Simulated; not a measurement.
**ZrPbO3: what each run costs**

Cell: 20 atoms, space group Pm, a = 4.295 Å, b = 8.429 Å, c = 8.444 Å, α = 90.00°, β = 90.53°, γ = 90.00°.

All runs are DFT with the program on 1 thread of Intel Xeon 6975P-C (Granite Rapids) (x86_64; 8 cores open to the job, memory cap 3.0 GiB, no GPU), a shared host.

Question: Rank the runs by wall time, shortest first.
A. single point, PBE with spin–orbit coupling, gradients read without the response of the cores, 420 eV, 5×3×3 k-points, smearing 0.02 eV
B. single point, r2SCAN, gradients read without the response of the cores, 500 eV, 5×3×3 k-points, smearing 0.02 eV
C. single point, PBE, gradients read without the response of the cores, 420 eV, 5×3×3 k-points, smearing 0.02 eV

Answer: C (44 s, 0.8 GiB), B (77 s, 1.3 GiB), A (6 min, 2.6 GiB).
